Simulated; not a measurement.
Cell and atoms are relaxed with the symmetry kept. Start:

```cif
data_structure
_symmetry_space_group_name_H-M 'P 1'
_symmetry_Int_Tables_number 1
_cell_length_a 4.7343
_cell_length_b 4.7343
_cell_length_c 4.7343
_cell_angle_alpha 39.407
_cell_angle_beta 39.407
_cell_angle_gamma 39.407
_cell_volume 38.49
loop_
_atom_site_label
_atom_site_type_symbol
_atom_site_fract_x
_atom_site_fract_y
_atom_site_fract_z
_atom_site_occupancy
V1 V 0.50000 0.50000 0.50000 1
V2 V 0.00000 0.00000 0.00000 1
O1 O 0.25000 0.25000 0.25000 1
O2 O 0.75000 0.75000 0.75000 1
```

These are results of DFT PBE, scalar-relativistic, plane waves, PAW, not measurements.

Settings: cutoff 420 eV, Γ-centred mesh 12×12×12 on the computed 4-atom cell, Gaussian smearing of 0.02 eV; collinear spin from starting moments -1.99 1.99 0 0 μB.

Q: What does it relax to?

A: The volume goes down by 0.01 Å³/atom to 9.62 Å³/atom, and the energy changes by under 0.1 meV/atom. The cell ends with a moment of 0.00 μB (only this magnetic start was tried). Final structure:
```cif
data_structure
_symmetry_space_group_name_H-M 'R-3m:H'
_symmetry_Int_Tables_number 166
_cell_length_a 3.1908
_cell_length_b 3.1908
_cell_length_c 6.5438
_cell_angle_alpha 90.000
_cell_angle_beta 90.000
_cell_angle_gamma 120.000
_cell_volume 57.70
loop_
_atom_site_label
_atom_site_type_symbol
_atom_site_symmetry_multiplicity
_atom_site_Wyckoff_symbol
_atom_site_fract_x
_atom_site_fract_y
_atom_site_fract_z
_atom_site_occupancy
V1 V 3 a 0.00000 0.00000 0.00000 1
O1 O 3 b 0.33333 0.66667 0.16667 1
```

A run of the PBE cell relaxation behind this (4 atoms in its input) needed 93 s (wall time) on one thread of Intel Xeon at 2.7 GHz, with a peak memory of 0.59 GiB. The command was `dft run input.yaml --threads 1 --pin off --max-ram 2560MiB --backend cpu --events-out ev --progress --plain --runs-dir out`. The host was shared, and the program was a development build.
